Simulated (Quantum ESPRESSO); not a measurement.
Crystal: GaAgS2.

```
Ag Ga S
1.0
     4.06645   -4.06711    0.00000
     4.06645    4.06711    0.00000
    -4.05923    0.00000    5.19723
Ag Ga S
2 2 4
Direct
  0.11817 0.87225 0.50604
  0.87225 0.11817 0.00604
  0.61873 0.36928 0.50627
  0.36928 0.61873 0.00627
  0.70398 0.99457 0.25486
  0.49608 0.28294 0.75784
  0.99457 0.70398 0.75486
  0.28294 0.49608 0.25784
```

The cell comes from a database or a generator and needn't be the stable form of this composition.

* Program: Quantum ESPRESSO 7.5
* Task: single point
* Functional: PBE
* Potentials or basis: SSSP 1.3 efficiency PBE
* Cutoff: 952 eV
* Density cutoff: 7619 eV
* k mesh: 5 × 5 × 5
* Occupations: fermi-dirac, width 0.05 eV
* Spin: no spin polarisation

On this cell: pressure 2.1 GPa; largest force 0.196 eV/Å; band gap on the k mesh 1.11 eV, direct.

The same run follows on a disturbed copy (atoms moved at random, drawn with an rms of 0.05 Å):

```
Ag Ga S
1.0
     4.06645   -4.06711    0.00000
     4.06645    4.06711    0.00000
    -4.05923    0.00000    5.19723
Ag Ga S
2 2 4
Direct
  0.12378 0.86547 0.50787
  0.87124 0.11744 0.01081
  0.61794 0.37154 0.51025
  0.35754 0.62288 0.00464
  0.70740 0.00006 0.26547
  0.50107 0.28851 0.76104
  0.00252 0.70285 0.76232
  0.28476 0.49872 0.26271
```

Q: What changes?

A: The energy moves by +12.0 meV/atom; pressure 2.4 GPa; largest force 1.306 eV/Å; band gap on the k mesh 1.16 eV, direct.

Forces in eV/Å, atoms in the order of the input:
```
Ag   0.074  0.181  0.073
Ag   0.005  0.011  0.017
Ga   0.180 -0.058 -0.031
Ga   0.322 -1.085  0.651
S   -0.073 -0.325 -0.253
S   -0.478  0.076  0.297
S    0.095  1.149 -0.600
S   -0.124  0.052 -0.155
```

Stress tensor (GPa, compression positive):
```
 1.66 -0.04 -0.56
-0.04  3.12 -0.83
-0.56 -0.83  2.54
```

Run times: of two timed runs behind this (PBE single point; inputs of 8 atoms), the shorter took 4.6 min of wall time and the longer 9.9 min, on 2 MPI ranks of Intel Xeon 6975P-C (Granite Rapids). Launch command: `OMP_NUM_THREADS=1 mpirun -n 2 pw.x -nk 2 -in pw.in > pw.out`. The hosts were shared with other jobs, which can slow a run.
